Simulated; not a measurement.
# RbLaS2: quadrupole couplings from first principles

```yaml
crystal:
  lattice:
    - [2.14800, 1.24015, 7.64333]
    - [-2.14800, 1.24015, 7.64333]
    - [0.00000, -2.48030, 7.64333]
  atoms:
    - { symbol: Rb, position: [0.00000, 0.00000, 0.00000] }
    - { symbol: La, position: [0.50000, 0.50000, 0.50000] }
    - { symbol: S, position: [0.23370, 0.23370, 0.23370] }
    - { symbol: S, position: [0.76630, 0.76630, 0.76630] }
```

Atom numbers follow the list: Rb1, La2, S3, S4.

The cell is a measured one (Crystallography Open Database entry 4030785); the temperature and pressure of the measurement aren't taken into account, and nothing was relaxed.

Levels of theory: DFT, PBE, all-electron PAW with datasets made for the crystal, scalar-relativistic; DFT, PBE, PAW with the program's default frozen-core files, scalar-relativistic.

For the crystal-made all-electron datasets (AE datasets): a Γ-centred 7×7×7 k mesh, Fermi–Dirac smearing of 0.01 eV, cutoff 240 eV (chosen by the program for this cell), no spin polarisation. PAW takes a cutoff of 420 eV at this cell. The runs share mesh, smearing and spin set-up.

No spin–orbit coupling: at heavy atoms the gradients can be off by tens of per cent for that reason.

Vzz is the principal value of largest size of the traceless field-gradient tensor, in 10²¹ V/m², and η = (Vxx − Vyy)/Vzz with |Vzz| ≥ |Vyy| ≥ |Vxx|.

| site | site symmetry | Vzz (η), AE datasets | Vzz (η), PAW |
| --- | --- | --- | --- |
| Rb1 | -3m | -4.44 (η = 0.00) | -4.51 (η = 0.00) |
| La2 | -3m | 6.25 (η = 0.00) | 6.17 (η = 0.00) |
| S3 | 3m | 0.44 (η = 0.00) | 0.44 (η = 0.00) |

The Cartesian tensor at La2 from AE datasets, in 10²¹ V/m²:

```
-3.12  0.00  0.00
 0.00 -3.12  0.00
 0.00  0.00  6.25
```

(1) Taking Q(La-139) = 0.201 b, what quadrupole coupling constant follows at La2 from AE datasets?

Results:

(1) Cq = eQVzz/h = 24.180 MHz × 0.201 × (6.25) = 30.4 MHz.

Timing: of two timed runs behind this (inputs of 4 atoms), the shorter took 35 s of wall time and the longer 41 s, on one thread (processor not recorded). The program was a development build.
